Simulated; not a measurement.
# Elastic constants of LiBr (Fm-3m), step by step

```
Li Br
1.0
     0.00000    2.73972    2.73972
     2.73972    0.00000    2.73972
     2.73972    2.73972    0.00000
Li Br
1 1
Direct
  0.00000 0.00000 0.00000
  0.50000 0.50000 0.50000
```

Unless marked otherwise, the numbers come from r²SCAN, all-electron LAPW, scalar-relativistic. k mesh 8×8×8, strains of ±0.005, fixed occupations, basis error target 0.5 meV/atom. The cell was relaxed by PAW under this functional.

The cell is cubic and carries a residual pressure of 0.00 GPa at this level. Each strain component that symmetry leaves independent is applied at ±0.005 and ±0.01, the ions relax wherever a strain frees them, and the stress (tension positive, GPa) is read. Shears are engineering strains, γ = 2ε.

```csv
strain,size,σxx,σyy,σzz,σyz,σxz,σxy
xx,-0.01,-0.5079,-0.1785,-0.1785,0.0000,0.0000,0.0000
xx,-0.005,-0.2442,-0.0862,-0.0862,0.0000,0.0000,0.0000
xx,+0.005,0.2369,0.0914,0.0914,0.0000,0.0000,0.0000
xx,+0.01,0.4558,0.1768,0.1768,0.0000,0.0000,0.0000
yz,-0.01,0.0052,0.0006,0.0006,-0.2130,0.0000,0.0000
yz,-0.005,0.0042,0.0029,0.0029,-0.1065,0.0000,0.0000
yz,+0.005,0.0042,0.0029,0.0029,0.1065,0.0000,0.0000
yz,+0.01,0.0052,0.0006,0.0006,0.2130,0.0000,0.0000
```

The slope is [8(σ(+δ) − σ(−δ)) − (σ(+2δ) − σ(−2δ))]/(12δ), and the program imposes the crystal's symmetry on the matrix.

What are the independent elastic constants?

C11 = 48.1, C12 = 17.8, C44 = 21.3 GPa.

Do they meet the Born conditions?

C11 − C12 = 30.3, C11 + 2C12 = 83.6 and C44 = 21.3 GPa must all be positive, so the crystal is elastically stable; that says nothing yet of its phonons.

What moduli does a random aggregate of grains have?

B = (C11 + 2C12)/3 = 27.9 GPa. G_V = (C11 − C12 + 3C44)/5 = 18.8 and G_R = 5(C11 − C12)C44/(4C44 + 3(C11 − C12)) = 18.3, so G_H = 18.6 GPa. Then E = 9BG/(3B + G) = 45.6 GPa, ν = (3B − 2G)/(6B + 2G) = 0.227 and B/G = 1.50, on the brittle side of Pugh's 1.75 (a rule of thumb, made for metals; it doesn't predict ductility here).

With the density of 3.506 g/cm³, how fast does sound travel, and what Debye temperature follows?

| direction | slow (m/s) | middle (m/s) | fast (m/s) |
| --- | --- | --- | --- |
| [100] | 2464 | 2464 | 3704 |
| [110] | 2080 | 2464 | 3932 |
| [111] | 2216 | 2216 | 4006 |

The mean of v⁻³ over directions and branches gives v_m = 2544 m/s and θ_D = (ħ/k_B) v_m (6π²n)^(1/3) = 276 K, n being atoms per volume. Young's modulus spans 39 to 51 GPa over directions, and the universal anisotropy index is 0.14.

How far do the constants move if PAW replaces LAPW in the same cell?

```
constant  LAPW (GPa)  PAW (GPa)  difference
     C11        48.1       48.1         0.0
     C12        17.8       17.8         0.0
     C44        21.3       21.2        -0.1
```

What happens at 20 GPa (cell relaxed there)?

The volume falls to 0.7120 of its value, and C11 = 202.4, C12 = 51.7, C44 = 43.0 GPa (slopes of the stress), in this structure whether or not another phase takes over.

Caveats: the frozen-core PAW files of the compared runs were fitted under PBE, their cores solved anew for this functional.

Cost: 3 timed runs behind this (r2SCAN elastic-constant; inputs of 2 atoms) needed 23 to 67 s of wall time each, on one thread of Intel Xeon Platinum 8488C (Sapphire Rapids). Launch command: `dft run input.yaml --threads 1 --pin off --max-ram 2560MiB --backend cpu --events-out ev --progress --plain --runs-dir out`. The hosts were shared, and the program was a development build.
